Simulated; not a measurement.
Strain response of NbB$_{2}$

The calculation used an electronic-structure code, DFT PBE, scalar-relativistic, plane waves, PAW. Run with 420 eV cutoff, 15×15×12 k-mesh, Gaussian smearing of 0.10 eV, no spin polarisation.

Starting point, cell and atoms relaxed:

```xyz
3
Lattice="3.1081 0.0000 0.0000 -1.5541 2.6917 0.0000 0.0000 0.0000 3.3290" Properties=species:S:1:pos:R:3 pbc="T T T"
Nb    0.0000    0.0000    0.0000
B     0.0000    1.7945    1.6645
B     1.5541    0.8972    1.6645
```

Deformation: biaxial strain in the a-b plane, with the length and tilt of c and the atoms relaxed, all within the symmetry that the strain leaves. Energies are extrapolated to zero smearing.

| strain (%) | ΔE (meV/atom) | a (Å) | b (Å) | c (Å) |
| --- | --- | --- | --- | --- |
| -4.5 | 63.8 | 2.968 | 2.968 | 3.500 |
| -3.0 | 29.0 | 3.015 | 3.015 | 3.436 |
| -1.5 | 7.6 | 3.062 | 3.062 | 3.373 |
| +0.0 | 0.0 | 3.108 | 3.108 | 3.329 |
| +1.5 | 7.2 | 3.155 | 3.155 | 3.287 |
| +3.0 | 27.3 | 3.201 | 3.201 | 3.251 |
| +4.5 | 60.6 | 3.248 | 3.248 | 3.222 |

What stiffness (1/V) d²E/dε² at zero strain does a cubic fit over all points give?

A cubic fit gives (1/V) d²E/dε² = 1055 GPa at zero strain (twice the biaxial modulus).

How does the free axis c answer a small strain?

Between the innermost points its strain is -0.87 times the applied one.

Wall times with 3 atoms in the input, where recorded: PBE single point, 3.1 s; PBE cell relaxation (6 runs), 12 to 20 s each. They ran on one thread (processor not recorded). Launch command of the longest: `dft run input.yaml --threads 1 --pin off --max-ram 1331MiB --backend cpu --events-out ev --progress --plain --runs-dir out`. Each time covers all that its run computed. The program was a development build.
